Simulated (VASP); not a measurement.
# SnPt under changes of volume

One of the cells (20.045 Å³/atom); the others are scaled copies at fixed shape and fractional positions:

```xyz
4
Lattice="4.1247 0.0000 0.0000 -2.0624 3.5721 0.0000 0.0000 0.0000 5.4418" Properties=species:S:1:pos:R:3 pbc="T T T"
Pt    0.0000    0.0000    2.7209
Pt    0.0000    0.0000    0.0000
Sn    2.0624    1.1907    4.0813
Sn    0.0000    2.3814    1.3604
```

| Item | Value |
| --- | --- |
| Program | VASP 6.6.1 |
| Functional | PBEsol |
| Potentials or basis | VASP PAW PBE potentials, release 64 (Pt, Sn_d) |
| Cutoff | 520 eV |
| k mesh | 8 × 8 × 4 |
| Occupations | fermi-dirac, width 0.05 eV |
| Spin | no spin polarisation |

| volume (Å³/atom) | energy over the lowest point (meV/atom) | pressure (GPa) |
| --- | --- | --- |
| 19.243 | ? | ? |
| 19.644 | 4.08 | 3.1 |
| 20.045 | 0.00 | 0.0 |
| 20.446 | 3.39 | -2.8 |
| 20.847 | 13.35 | -5.3 |

Q: What does the run at 19.243 Å³/atom give?

A: Energy over the lowest point 16.58 meV/atom; pressure 6.7 GPa.

Worked out: A Birch-Murnaghan fit of order 2 (a polynomial in V^(-2/3)) to the other rows has its minimum at 20.06 Å³/atom with B0 = V·E''(V) = 147 GPa at fixed shape and positions, which overstates the stiffness. It gives 16.26 meV/atom at 19.243 Å³/atom, against the run's 16.58, and -dE/dV = 6.6 GPa, against 6.7.

Energies are extrapolated to zero smearing.

Caveats: the PAW data sets were made with another functional, which shifts forces and pressure a little.

Timing: 5 timed runs behind this (PBEsol equation of state; inputs of 4 atoms) needed 41 to 61 s of wall time each (median 50 s), on 2 MPI ranks of AMD EPYC 7R13 (Zen 3). Launch command: `mpirun -np 2 vasp_std > vasp.out`. The hosts were shared with other jobs.
